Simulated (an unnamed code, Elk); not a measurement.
Core levels against volume in MgF₂

```
CELL_PARAMETERS angstrom
4.62130 0.00000 0.00000
0.00000 4.62130 0.00000
0.00000 0.00000 3.01590
ATOMIC_POSITIONS crystal
Mg 0.00000 0.00000 0.00000
Mg 0.50000 0.50000 0.50000
F 0.30280 0.30280 0.00000
F 0.19720 0.80280 0.50000
F 0.69720 0.69720 0.00000
F 0.80280 0.19720 0.50000
```

Atoms are numbered in the order listed.

The cell comes from COD entry 9007534, which wasn't checked; take it as a given geometry.

Level of theory: Elk 11.2.3 with local patches, DFT, PBE, all-electron APW+lo, Dirac cores, scalar-relativistic bands.

Sampling and basis: a Γ-centred 5×5×7 k mesh, Fermi–Dirac smearing of 0.0272 eV, R·Kmax = 7.5 on the mean sphere radius, lmax = 10, no spin polarisation; local orbitals for empty d or f shells were added to the species files; the unnamed code's LAPW agrees with Elk's plain run of this crystal within 0.15 eV in the gap (where the two part, Elk's levels and gaps are left out).

The cell is scaled evenly. Fractional coordinates are held (clamped ions).

Sphere radii are held at Mg 1.79, F 1.63 bohr; cores are solved by the Dirac equation on point nuclei.

Only quantities that a quadratic follows smoothly over the whole series are listed; rougher ones are left out.

```
ln(V/Vcell)  Mg 1s below the valence top (eV)
    -0.0619                          1250.074
    -0.0408                          1250.188
    -0.0202                          1250.300
     0.0000                          1250.411
     0.0100                          1250.465
     0.0198                          1250.519
     0.0392                          1250.627
     0.0583                          1250.734
```

**Question.** Fit the series: how does the valence top move against each core level?

**Answer.** Least-squares fits y = p0 + p1 x + p2 x² to the rows give Mg 1s below the valence top (eV): p1 = 5.49, p2 = 0.96. Were the core levels fixed on an absolute scale, p1 would be the deformation potential of the valence top; they shift too, and differently on each atom.

**Question.** One run, at ln(V/Vcell) = -0.0101, is withheld. Predict its row.

**Answer.** The fits give 1250.355; the run gave 1250.356.

Wall-clock times with 6 atoms in the input: unnamed code, 16 s. They ran on 2 threads of various Arm Neoverse and Intel Xeon processors. The hosts were shared, so the times are rough. The unnamed code was a development build.
